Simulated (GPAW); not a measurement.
Runs of GPAW 26.7.0 on HfTe2. The structure is trigonal, space group P-3m1 (No. 164). Conventional cell: a = 3.992 Å, b = 3.992 Å, c = 7.032 Å, α = 90.00°, β = 90.00°, γ = 120.00°. Hf (site symmetry -3m) is surrounded by 6 Te at 2.89 Å. Te (site symmetry 3m) is surrounded by 3 Hf at 2.89 Å. The cell is a database's computed one.

```tsv
task	level	potentials or basis	U	cell	k mesh	cutoff (eV)	smearing	maxiter	eigensolver	optimizer	fmax	max steps	gap on the mesh (eV)	pressure (GPa)	largest force (eV/Å)
single point	PBE	GPAW PAW data sets (gpaw-data 1.2.1), pw	-	as given	8 × 8 × 4	600	gaussian 0.028 eV	150	-	-	-	-	none	0.5	0.20
single point	PBE	GPAW PAW data sets (gpaw-data 1.2.1), pw	-	as given	8 × 8 × 4	600	gaussian 0.027 eV	150	-	-	-	-	none	0.5	0.20
single point	PBE+U	GPAW PAW data sets (gpaw-data 1.2.1), pw	Hf d U = 3 eV	as given	6 × 6 × 3	500	fermi-dirac 0.05 eV	80	-	-	-	-	(a)	(b)	0.47
single point	PBE	GPAW PAW data sets (gpaw-data 1.2.1), pw	-	as given	8 × 8 × 4	600	gaussian 0.025 eV	150	-	-	-	-	none	0.5	0.20
single point	PBE	GPAW PAW data sets (gpaw-data 1.2.1), pw	-	as given	8 × 8 × 4	600	gaussian 0.012 eV	150	-	-	-	-	none	0.5	0.20
relaxation of cell and atoms	BLYP	PAW data sets generated in the run's folder for this functional, pw	-	relaxed to 10 GPa	8 × 8 × 4	600	fermi-dirac 0.05 eV	150	davidson	FIRE	0.01 eV/Å	100	none	10.0	0.01
band structure	r2SCAN	GPAW PAW data sets (gpaw-data 1.2.1), pw	-	as given	8 × 8 × 4	600	fermi-dirac 0.05 eV	150	-	-	-	-	-	0.2	0.03
single point	PBE	GPAW PAW data sets (gpaw-data 1.2.1), pw	-	as given	8 × 8 × 4	600	gaussian 0.024 eV	150	-	-	-	-	none	0.5	0.20
```

Alike in all rows: no spin polarisation.

**Question.** Fill in the values left out.

**Answer.** (a) 0.14; (b) 3.3.

Caveats: this functional lacks dispersion, which binds the layers, so the pressure and a relaxed spacing across them are unreliable (some runs); spin-orbit coupling is left out, which moves the levels of the heavy elements (some runs); the cutoff is short for stress and forces, so pressures can be off by a GPa or more (some runs); an odd mesh through Γ misses points on the zone boundary, where band edges often lie (some runs); the U is typed as a test and isn't derived for this compound (some runs); the real-space grid changes only in steps as the cell moves (some runs).

A k mesh can miss the band edges, and the runs leave out spin-orbit coupling on Hf, Te.

A gap of «none» marks a metal or a gap under the smearing width.

Wall time of the runs with 3 atoms in the input: PBE+U single point, 24 s; PBE single point (5 runs), 48 to 50 s each; r2SCAN band structure, 6.4 min; BLYP cell relaxation, 20 min. They ran on one thread of Arm Neoverse V1. The times give a sense of scale, and aren't a controlled comparison. The hosts were shared with other jobs, which can slow a run.
